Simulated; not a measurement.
**RbLuBeF6 — field gradients at the nuclei**

The cell is a computed structure from the Materials Project (it need not be an observed phase), taken as it stands.

Space group P2_1/m (No. 11); a = 6.5004, b = 5.7802, c = 7.0920 Å, β = 113.72°.

```csv
site,Wyckoff,site symmetry,x,y,z
Rb,2e,m,0.9238,0.7500,0.7917
Lu,2e,m,0.6077,0.7500,0.1782
Be,2e,m,0.2355,0.7500,0.4646
F7,4f,1,0.2408,0.5305,0.5988
F11,2e,m,0.4341,0.7500,0.3987
F13,4f,1,0.3296,0.5005,0.0325
F17,2e,m,0.0048,0.7500,0.2667
```

One atom of each set is listed.

Method: Kohn–Sham DFT, PBE, plane waves and PAW, scalar-relativistic, 420 eV cutoff, Γ-centred 4×4×3 k-points, Fermi–Dirac smearing 0.02 eV.

V_zz is the principal component of the electric field gradient with the largest magnitude, η = (V_xx − V_yy)/V_zz and C_Q = eQV_zz/h. ν_Q = 3|C_Q|/[2I(2I − 1)].

Rb-87: I = 3/2, Q = 133.5 mb; 175Lu: I = 7/2, Q = 3490 mb; ⁹Be: I = 3/2, Q = 52.88 mb. Quadrupole moments are those of Pyykkö's year-2017 table.

Q: Which values are expected at the nuclei?

A: 

```csv
site,atoms,first shell,C_Q (MHz),η,ν_Q (MHz)
Rb,2,12 F at 2.83–3.28 Å; also 2 F at 3.61 Å,5.75,0.69,2.88
Lu,2,8 F at 2.20–2.40 Å,-895,0.47,63.9
Be,2,4 F at 1.54–1.59 Å,-0.144,0.64,0.072
```

F has no stable isotope with a ground-state quadrupole moment in the table, so these sites are left out.

The largest force is 0.3 eV/Å, so the atoms aren't at the calculated equilibrium and relaxing them would move these values. Without spin–orbit coupling the gradients at and beside Lu can be off by some per cent, at some sites by more.

The run took 43 s of wall time (43 s of CPU time) and 0.83 GiB at its peak, on 1 thread of Intel Xeon Platinum 8259CL CPU @ 2.50GHz (Skylake/Cascade Lake) (x86_64; 16 cores open to the job, memory cap 2.5 GiB, no GPU), a shared host with a load of 0.2 a core.
